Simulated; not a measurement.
Runs of the program on TiSi. It takes space group Amm2 (No. 38, orthorhombic). The conventional cell has a = 3.799 Å, b = 3.613 Å, c = 4.279 Å, α = 90.00°, β = 90.00°, γ = 90.00°. Ti (site symmetry mm2) is surrounded by 8 Si at 2.62 to 2.90 Å and 4 Ti at 2.80 Å. Around Si (site symmetry mm2) lie 8 Ti at 2.62 to 2.90 Å and 4 Si at 2.80 Å. The cell comes from a database or a generator and needn't be the stable form of this composition.

```tsv
task	level	k mesh	points for each segment of the path	screening (1/Å)	share of exact exchange	gap on the mesh (eV)	V0 of scaled cells (Å³/atom)	B0 (GPa)	largest force (eV/Å)
equation of state	PBE0	4 × 6 × 6	-	-	-	-	14.40	144	-
band structure	HSE06	6 × 6 × 6	4	-	-	none	-	-	0.04
single point	HSE06 form with a typed share of exact exchange	4 × 5 × 5	-	0.4	0.25	none	-	-	0.03
single point	PBE0	6 × 6 × 6	-	-	-	none	-	-	0.03
single point	HSE06 form with a typed share of exact exchange	4 × 5 × 5	-	0.6	0.25	none	-	-	0.04
single point	HSE06 form with a typed share of exact exchange	4 × 5 × 5	-	0.15	0.25	none	-	-	0.03
single point	HSE06 form with a typed share of exact exchange	4 × 5 × 5	-	0.1	0.25	none	-	-	0.04
single point	HSE06 form with a typed share of exact exchange	4 × 5 × 5	-	0.3	0.25	none	-	-	0.02
single point	HSE06 form with a typed share of exact exchange	4 × 5 × 5	-	0.2	0.25	none	-	-	0.02
equation of state	HSE06	4 × 6 × 6	-	-	-	-	(a)	148	-
```

Alike in all rows: potentials or basis built-in PAW; no spin polarisation; cell as given; cutoff (eV) 420; smearing fermi-dirac 0.05 eV; the mesh is coarse, so values aren't converged.

**Question.** Fill in the values left out.

**Answer.** (a) 14.43.

Caveats: all runs use coarse meshes; the PAW data sets come from PBE, with cores solved anew for the run's functional, which leaves a small shift of forces and pressure; the cell was scaled at fixed shape and fractional positions, which overstates the stiffness of a crystal with free parameters, most of all of layers and chains (some runs).

A k mesh can miss the band edges.

A gap of «none» marks a metal or a gap under the smearing width.

Not every run made on this cell is shown here.

Time and hardware: 10 timed runs behind this (inputs of 2 atoms) needed 19 s to 7.6 min of wall time each (median 27 s), on 2 threads of various AMD EPYC and Intel Xeon processors, plus one NVIDIA H100 GPU for 2 of the runs. Of these: PBE0 single point, 32 s on one NVIDIA H100 GPU, with 2 threads; HSE06 band structure, 58 s on one NVIDIA H100 GPU, with 2 threads; HSE06 equation of state, 2.1 min on 2 threads; PBE0 equation of state, 7.6 min on 2 threads. Each time covers all that its run computed. The hosts were shared, so the times are rough. The program was a development build.
